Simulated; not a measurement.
Runs of the program on GaP. Symmetry: P6_3mc, No. 186, hexagonal system. Conventional cell: a = 3.842 Å, b = 3.842 Å, c = 6.333 Å, α = 90.00°, β = 90.00°, γ = 120.00°. Around Ga (site symmetry 3m) lie 4 P at 2.36 to 2.37 Å. P (site symmetry 3m) has 4 Ga at 2.36 to 2.37 Å as nearest neighbours. Measurements of this composition are mostly on another form, of space group No. 216.

| share of exact exchange | gap on the mesh (eV) | pressure (GPa) | largest force (eV/Å) |
| --- | --- | --- | --- |
| 0.05 | 1.52 | (a) | 0.01 |
| 0.25 | 2.22 | 0.9 | - |
| 0.5 | 3.05 | -0.6 | 0.01 |
| 0.2 | 2.04 | (b) | - |
| 0.3 | 2.40 | 0.6 | 0.01 |

Alike in all rows: task single point; level HSE06 form with a typed share of exact exchange; potentials or basis built-in PAW; no spin polarisation; cell as given; k mesh 4 × 4 × 2; cutoff (eV) 420; smearing fermi-dirac 0.05 eV; the mesh is coarse, so values aren't converged.

Fill in the values left out.

(a) 2.3; (b) 1.3.

Caveats: all runs use coarse meshes; the PAW data sets come from PBE, with cores solved anew for the run's functional, which leaves a small shift of forces and pressure; the thresholds are loose for stress.

A k mesh can miss the band edges, and the runs leave out spin-orbit coupling on Ga.

Timing: 5 timed runs behind this (inputs of 4 atoms) took 23 to 33 s of wall time each (median 26 s), on 2 threads of Arm Neoverse N1. Launch command: `dft run input.yaml --threads 2 --pin off --max-ram 5632MiB --backend cpu --events-out ev --progress --plain --runs-dir out`. The hosts were shared, so the times are rough. The program was a development build.
